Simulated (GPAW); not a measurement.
Write an ASE script for GPAW 26.7.0 that does the following.

```yaml
Task: dielectric tensor
Functional: PBE
Potentials_or_basis: GPAW PAW data sets (gpaw-data 1.2.1)
Cutoff: 600 eV
Basis: pw
k_mesh: 6 × 6 × 5
Occupations: fermi-dirac, width 0.001 eV
Spin: no spin polarisation
Response_ecut: 80 eV
Maxiter: 150
Response_k_mesh: 11 × 11 × 9
Response_bands: 60
Kernels: "[\"RPA\", \"LR0.2\", \"LR0.3\"]"
Coarser_k_mesh: 8 × 8 × 6
```

Crystal: PbO (Litharge).

```
CELL_PARAMETERS angstrom
3.99000 0.00000 0.00000
0.00000 3.99000 0.00000
0.00000 0.00000 5.01000
ATOMIC_POSITIONS crystal
Pb 0.50000 0.00000 0.76000
Pb 0.00000 0.50000 0.24000
O 0.50000 0.50000 0.00000
O 0.00000 0.00000 0.00000
```

One way to write it, as run:

run.py

```python
import numpy as np
from ase import Atoms
from ase.dft.bandgap import bandgap
from ase.io import write
from gpaw import GPAW, PW
from gpaw.response.df import DielectricFunction

atoms = Atoms(['Pb', 'Pb', 'O', 'O'],
              cell=[[3.99, 0.0, 0.0],
                    [0.0, 3.99, 0.0],
                    [0.0, 0.0, 5.01]],
              scaled_positions=[[0.5, 0.0, 0.76],
                                [0.0, 0.5, 0.24],
                                [0.5, 0.5, 0.0],
                                [0.0, 0.0, 0.0]],
              pbc=True)

calc = GPAW(mode=PW(600),
            xc='PBE',
            kpts={'size': (6, 6, 5), 'gamma': True},
            occupations={'name': 'fermi-dirac', 'width': 0.001},
            nbands=33,
            convergence={'density': 1e-06},
            maxiter=150,
            txt='gpaw.txt')
atoms.calc = calc
energy = atoms.get_potential_energy()
calc.write('gs.gpw')
write('result.traj', atoms)
print(f'Energy: {energy:.6f} eV')
print('Fermi level:', round(calc.get_fermi_level(), 4), 'eV')
print(f'Gap: {bandgap(calc)[0]:.4f} eV, direct: {bandgap(calc, direct=True)[0]:.4f} eV')

for size in [(8, 8, 6), (11, 11, 9)]:
    name = 'x'.join(str(n) for n in size)
    dense = calc.fixed_density(kpts={'size': size, 'gamma': True},
                               nbands=66, convergence={'bands': 60, 'eigenstates': 1e-7},
                               update_fermi_level=True, txt=f'dense-{name}.txt')
    dense.write(f'{name}.gpw', mode='all')
    df = DielectricFunction(f'{name}.gpw', frequencies=np.array([0.0]), hilbert=False, eta=0.001,
                            ecut=80, nbands=60, intraband=False, txt=f'df-{name}.txt')
    for xc in ['RPA', 'LR0.2', 'LR0.3']:
        for direction in ['x', 'y', 'z', [0, 1, 1], [1, 0, 1], [1, 1, 0]]:
            e0, e = df.get_macroscopic_dielectric_constant(xc=xc, direction=direction)
            print(f'{name} {xc} {direction}: {e0:.4f} without, {e:.4f} with local fields')
```

Potentials or basis: GPAW PAW data sets (gpaw-data 1.2.1), pw.

Run with:

```bash
$ OMP_NUM_THREADS=1 python run.py
```

It gave:

| Quantity | Value |
| --- | --- |
| Band gap on the k mesh | 1.13 eV, indirect (least direct gap 2.14 eV) |
| Electronic dielectric tensor (diagonal) | 6.45, 6.45, 5.91 |

Caveat: the long-wavelength limit can be off by a per cent or two; spin-orbit coupling is left out, which as a rule narrows the gap of such compounds by several tenths of an eV; an odd mesh through Γ misses points on the zone boundary, where band edges often lie.

Wall time 13 min on 1 thread of Arm Neoverse V2, on a shared host, peak memory 0.95 GiB.
